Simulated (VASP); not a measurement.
Set up this calculation in VASP 6.6.1, as the native input.

```yaml
Task: single point
Functional: PBE
Potentials_or_basis: VASP PAW PBE potentials, release 64 (B, P)
Cutoff: 520 eV
k_mesh: 12 × 12 × 6
Occupations: gaussian, width 0.02 eV
Spin: no spin polarisation
Dipole_correction: no
Further_INCAR_settings: ALGO = Fast; EDIFF = 1e-06; NBANDS = 16
```

The structure of BP lies in POSCAR:

```
BP
1.0
    3.1997435155      0.0000000000      0.0000000000
   -1.5998717578      2.7710591700      0.0000000000
    0.0000000000      0.0000000000      5.3056159633
B P
2 2
Direct
    0.6666666667      0.3333333333      0.5003791150
    0.3333333333      0.6666666667      0.0003791150
    0.6666666667      0.3333333333      0.8746208850
    0.3333333333      0.6666666667      0.3746208850
```

Measurements of this composition are mostly on another form, of space group No. 216.

These files were run (other wordings do the same):

INCAR

```
ALGO = Fast
EDIFF = 1E-6
ENCUT = 520
GGA = PE
ISIF = 2
ISMEAR = 0
LASPH = T
LCHARG = F
LREAL = F
LWAVE = F
NBANDS = 16
NELM = 100
PREC = Accurate
SIGMA = 0.02
```

KPOINTS

```
k-points
0
Gamma
  12 12 6
```

Potentials or basis: VASP PAW PBE potentials, release 64 (B, P).

The run is started by

```bash
$ cat potpaw_PBE.64/B/POTCAR potpaw_PBE.64/P/POTCAR > POTCAR
$ mpirun -np 1 vasp_std > vasp.out
```

Results of the run:

```json
{"Pressure": "-0.2 GPa", "Band gap on the k mesh": "1.07 eV, indirect (least direct gap 2.73 eV)"}
```

It took 73 s on 1 thread of Intel(R) Xeon(R) Platinum 8175M CPU @ 2.50GHz (Skylake/Cascade Lake), on a shared host, peak memory 0.18 GiB.
